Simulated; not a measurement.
Compressing Na2Te: a fit and a missing row

Na2Te, Fm-3m, a = 7.246 Å. The structure is a COD entry; whether it is the stable form wasn't checked. The program: PBEsol, PAW, 420 eV, Γ-centred 6×6×6 mesh on 3 atoms, Gaussian smearing 0.02 eV; no spin polarisation. Symmetry fixes shape and atoms, so the cell is only scaled; pressure is positive in compression.

| V (Å³/atom) | P (GPa) |
| --- | --- |
| 27.894 | ? |
| 28.845 | 2.35 |
| 29.796 | 1.44 |
| 30.747 | 0.67 |
| 31.698 | 0.01 |
| 32.648 | -0.55 |
| 33.599 | -1.03 |
| 34.867 | -1.56 |

Problem. Take V0 = 31.698 Å³/atom, count pressures from its P0 = 0.01 GPa, fit the third-order Birch–Murnaghan form to the other rows, and predict the missing pressure.

Solution. With the Eulerian strain f = ½[(V0/V)^(2/3) − 1] and y = (P − P0)/[3f(1 + 2f)^(5/2)], the form is the line y = B0 + 1.5 B0 (B0′ − 4) f. Rows (f, y): 0.03245, 20.54; 0.02106, 20.42; 0.01026, 20.38; -0.00975, 20.11; -0.01904, 20.06; -0.03077, 19.93. Means f = 0.0007017, y = 20.240; Σ(Δf)² = 0.003003, ΣΔfΔy = 0.02920; the slope is their ratio. y = 20.23 + 9.721 f GPa, so B0 = 20.2 GPa and B0′ = 4 + 2 × (9.721)/(3 × 20.23) = 4.32. At V = 27.894, f = 0.04448, y = 20.662 and P = 3.42 GPa. The run gave 3.42 GPa, the same to the digits shown.

Wall times with 3 atoms in the input, where recorded: PBEsol single point (7 runs), 1.9 to 3.1 s each; PBEsol cell relaxation, 10 s. They ran on one thread of Arm Neoverse V1. The times give a sense of scale, and aren't a controlled comparison. The hosts were shared, so the times are rough. The program was a development build.
